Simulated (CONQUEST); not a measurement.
Wanted: the native input for a CONQUEST 1.3 run.

```
Task                : single point
Functional          : PBE
Potentials or basis : PseudoDojo NC PBE, DZ, grid cutoff 120 Ha
k mesh              : 7 × 4 × 4
Occupations         : fermi-dirac, width 0.05 eV
Spin                : no spin polarisation
Solver              : diagonalisation
SCF tolerance       : 1e-06
```

GaP:

```xyz
8
Lattice="3.8417 0.0000 0.0000 0.0000 6.3329 0.0000 0.0000 0.0000 6.6541" Properties=species:S:1:pos:R:3 pbc="T T T"
Ga    0.0000    0.0003    4.4360
Ga    1.9209    0.0003    1.1090
Ga    0.0000    3.1668    2.2180
Ga    1.9209    3.1668    5.5450
P     0.0000    2.3682    4.4360
P     1.9209    2.3682    1.1090
P     0.0000    5.5346    2.2180
P     1.9209    5.5346    5.5450
```

Measurements of this composition are mostly on another form, of space group No. 216.

The input as run:

Conquest_input

```
IO.Title GaP
IO.Coordinates coords.dat
IO.FractionalAtomicCoords T
IO.Iprint 2
IO.Iprint_init 1
General.NumberOfSpecies 2
General.PseudopotentialType hamann
AtomMove.TypeOfRun static
AtomMove.FullStress T
Grid.GridCutoff 120
DM.SolutionMethod diagon
Diag.MPMesh T
Diag.GammaCentred T
Diag.MPMeshX 7
Diag.MPMeshY 4
Diag.MPMeshZ 4
Diag.kT 0.00183747
minE.SCTolerance 1e-6
SC.MaxIters 100
IO.AtomChargeOutput T
%block ChemicalSpeciesLabel
1 69.720 Ga
2 30.970 P
%endblock
```

coords.dat

```
    7.2597965405     0.0000000000     0.0000000000
    0.0000000000    11.9675084254     0.0000000000
    0.0000000000     0.0000000000    12.5743364603
8
  0.0000000000   0.0000544900   0.6666666670 1 T T T
  0.5000000000   0.0000544900   0.1666666670 1 T T T
  0.0000000000   0.5000544900   0.3333333330 1 T T T
  0.5000000000   0.5000544900   0.8333333330 1 T T T
  0.0000000000   0.3739455100   0.6666666670 2 T T T
  0.5000000000   0.3739455100   0.1666666670 2 T T T
  0.0000000000   0.8739455100   0.3333333330 2 T T T
  0.5000000000   0.8739455100   0.8333333330 2 T T T
```

Potentials or basis: PseudoDojo NC PBE, DZ, grid cutoff 120 Ha.

Run with:

```console
$ Conquest
```

It gave:

```yaml
Pressure: 5.0 GPa
Largest_force: 0.036 eV/Å
Band_gap_on_the_k_mesh: 1.72 eV
Mulliken_charges: Ga +0.72; P -0.72 e
```

Caveat: the atomic basis is small; Mulliken charges move with the basis; an odd mesh through Γ misses points on the zone boundary, where band edges often lie; the basis of atomic orbitals isn't converged, which shifts pressures, moduli and gaps.

Run time: 27 s on 1 thread of AMD EPYC 9R45 (Zen 5), with other jobs on the host, peak memory 0.86 GiB.
